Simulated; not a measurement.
**Two runs on CaP$_{2}$Pd$_{2}$**

Structure from Materials Project entry mp-6926 (possibly hypothetical), not relaxed further.

First run: DFT, r2SCAN, PAW with the program's default frozen-core files, scalar-relativistic.

Command: `dft run input.yaml --threads 2 --pin off --max-ram 6144MiB --backend cpu --events-out ev --progress --plain --runs-dir out` The run took 43 s on 2 threads of Arm Neoverse V2, with other jobs on the host.

```yaml
crystal:
  lattice:
    - [-2.0777256697, 2.0777256697, 4.8353414836]
    - [2.0777256697, -2.0777256697, 4.8353414836]
    - [2.0777256697, 2.0777256697, -4.8353414836]
  atoms:
    - { symbol: Ca, position: [0.0, 0.0, 0.0] }
    - { symbol: P, position: [0.61189868, 0.61189868, 0.0] }
    - { symbol: P, position: [0.38810132, 0.38810132, 0.0] }
    - { symbol: Pd, position: [0.75, 0.25, 0.5] }
    - { symbol: Pd, position: [0.25, 0.75, 0.5] }
kpoints:
  mp_grid: { grid: [10, 10, 10] }
  band_path:
    path:
      - [0.0, 0.0, 0.0]
      - [0.0, 0.0, 0.5]
      - [0.25, 0.25, 0.25]
      - [0.0, 0.5, 0.0]
      - [0.0, 0.0, 0.0]
      - [0.5, 0.5, -0.5]
      - [0.2961596087, 0.7038403913, -0.2961596087]
      - [-0.2961596087, 0.2961596087, 0.2961596087]
      - [0.0, 0.0, 0.0]
    npoints: 14
scf:
  occupations: { method: fermi_dirac, width: 0.03 }
hamiltonian:
  xc: r2scan
  pseudopotentials: { kind: paw }
output:
  forces: true
  stress: true
  eigenvalues: true
  efg: { contact_densities: true }
  populations: true
  bader: true
  dos: { projected: true, de: 0.2, e_range: [-14, 8] }
  write_density: true
  write_potential: true
  elf: true
  volumetric_format: npy
```

Result: converged; pressure -0.22 GPa; largest force 0.039 eV/Å; no gap on the k mesh; 8 SCF iterations.

Spin polarisation is left out, and whether a magnetic state lies lower isn't shown here.

The input is then changed:

```diff
@@ -26,7 +26,9 @@
 scf:
   occupations: { method: fermi_dirac, width: 0.03 }
+  eigensolver: { kind: davidson }
 hamiltonian:
   xc: r2scan
   pseudopotentials: { kind: paw }
+  dispersion: d3bjatm
 output:
   forces: true
@@ -35,9 +37,3 @@
   efg: { contact_densities: true }
   populations: true
-  bader: true
-  dos: { projected: true, de: 0.2, e_range: [-14, 8] }
-  write_density: true
-  write_potential: true
-  elf: true
-  volumetric_format: npy
```

(1) What does the second run give?

Results:

(1) It converged; pressure -1.74 GPa; largest force 0.036 eV/Å; no gap on the k mesh; 8 SCF iterations.
